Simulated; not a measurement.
## HfO$_{2}$: a vibration from a frozen displacement

Computed with an electronic-structure code, DFT r2SCAN, scalar-relativistic, plane waves, PAW. Cutoff 500 eV, Γ-centred 6×6×8 k-points, Gaussian smearing of 0.05 eV. Spin–orbit coupling is left out, which matters for the heavy elements here. No spin polarisation. Energies are free energies at this smearing, counted from the undisturbed cell; pressure is positive in compression.

The undisturbed cell (relaxed at this level; this rutile-type form isn't the usual structure):

```
Hf O
1.0
     4.83820    0.00000    0.00000
     0.00000    4.83820    0.00000
     0.00000    0.00000    3.22035
Hf O
2 4
Direct
  0.00000 0.00000 0.00000
  0.50000 0.50000 0.50000
  0.19492 0.80508 0.50000
  0.30508 0.30508 0.00000
  0.69492 0.69492 0.00000
  0.80508 0.19492 0.50000
```

Atom 1 (Hf) is moved by x along the Cartesian unit vector (0.000, 0.000, 1.000); the cell and all other atoms stay fixed. The cell's volume is 75.38 Å³; the moved atoms weigh 178.490 u together and the others 242.486 u.

| x (Å) | ΔE (meV/cell) | total force on the moved atoms along the move (eV/Å) | pressure (GPa) |
| --- | --- | --- | --- |
| -0.2000 | 187.70 | 2.1488 | 2.6705 |
| -0.1000 | 41.69 | 0.8697 | 0.6570 |
| 0.0000 | 0.00 | 0.0000 | -0.0037 |
| 0.0500 | 10.08 | -0.4079 | 0.1610 |
| 0.1500 | 98.79 | -1.4355 | 1.4901 |

Task: What frequency belongs to this motion?

Result: The force constant is k = −dF/dx = 8.338 eV/Å², from the parabola through x = -0.1000, 0 and 0.0500. In every cell the moved atoms swing against the rest, so the mass is μ = m₁m₂/(m₁ + m₂) = 102.812 u, and ν̃ = 521.5 cm⁻¹ × √(|k|/μ) = 149 cm⁻¹. The pattern needn't be a normal mode: ν̃² is then a weighted mean of the squared nonzero frequencies at the zone centre of this cell, taken without macroscopic field, so it lies between the lowest and the highest of them.

Task: How far does the harmonic law reach?

Result: At x = -0.200 Å, kx²/2 = 166.75 meV against the computed 187.70 meV (+12.6 %): the well stiffens in this direction at large amplitude.

Run times: 5 of the runs behind this (r2SCAN single point; inputs of 6 atoms) took 44 to 76 s of wall time each (median 50 s), on one thread of Intel Xeon Platinum 8259CL (Skylake/Cascade Lake). Launch command: `dft run input.yaml --threads 1 --pin off --max-ram 2560MiB --backend cpu --events-out ev --progress --plain --runs-dir out`. The hosts were shared, so the times are rough. The program was a development build.
